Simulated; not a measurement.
# Two runs on ZrIr₃

The cell comes from COD entry 1523584, which wasn't checked; take it as a given geometry.

First run: DFT, PBE, all-electron LAPW, scalar-relativistic.

Command: `dft run input.yaml --threads 1 --pin off --max-ram 4096MiB --backend cpu --events-out ev --progress --plain --runs-dir out` The run took 120 s on 1 thread of Intel(R) Xeon(R) Processor @ 2.70GHz, with other jobs on the host, peak memory 0.77 GiB.

```yaml
crystal:
  lattice:
    - [3.94, 0.0, 0.0]
    - [0.0, 3.94, 0.0]
    - [0.0, 0.0, 3.94]
  atoms:
    - { symbol: Zr, position: [0.0, 0.0, 0.0] }
    - { symbol: Ir, position: [0.0, 0.5, 0.5] }
    - { symbol: Ir, position: [0.5, 0.0, 0.5] }
    - { symbol: Ir, position: [0.5, 0.5, 0.0] }
kpoints:
  mp_grid: { grid: [9, 9, 9] }
scf:
  occupations: { method: fermi_dirac, width: 0.03 }
hamiltonian:
  xc: pbe
  pseudopotentials:
    kind: all_electron
    lapw: { basis_error: 0.001, muffin_tin_radii: { Zr: 1.17, Ir: 1.17 } }
output:
  forces: true
  stress: true
  eigenvalues: true
```

Result: converged; pressure 7.92 GPa; 10 SCF iterations.

Spin polarisation is left out, and whether a magnetic state lies lower isn't shown here.

Spin–orbit coupling is left out, though it moves levels of the heavy atoms by tenths of an eV or more.

The input is then changed:

```diff
@@ -10,7 +10,7 @@
     - { symbol: Ir, position: [0.5, 0.5, 0.0] }
 kpoints:
-  mp_grid: { grid: [9, 9, 9] }
+  mp_grid: { grid: [6, 6, 6] }
 scf:
-  occupations: { method: fermi_dirac, width: 0.03 }
+  occupations: { method: tetrahedron_uncorrected }
 hamiltonian:
   xc: pbe
@@ -18,4 +18,5 @@
     kind: all_electron
     lapw: { basis_error: 0.001, muffin_tin_radii: { Zr: 1.17, Ir: 1.17 } }
+  dispersion: d3bjatm
 output:
   forces: true
```

Q: Predict the outcome of the changed run.

A: It converged; pressure 2.97 GPa; 10 SCF iterations.
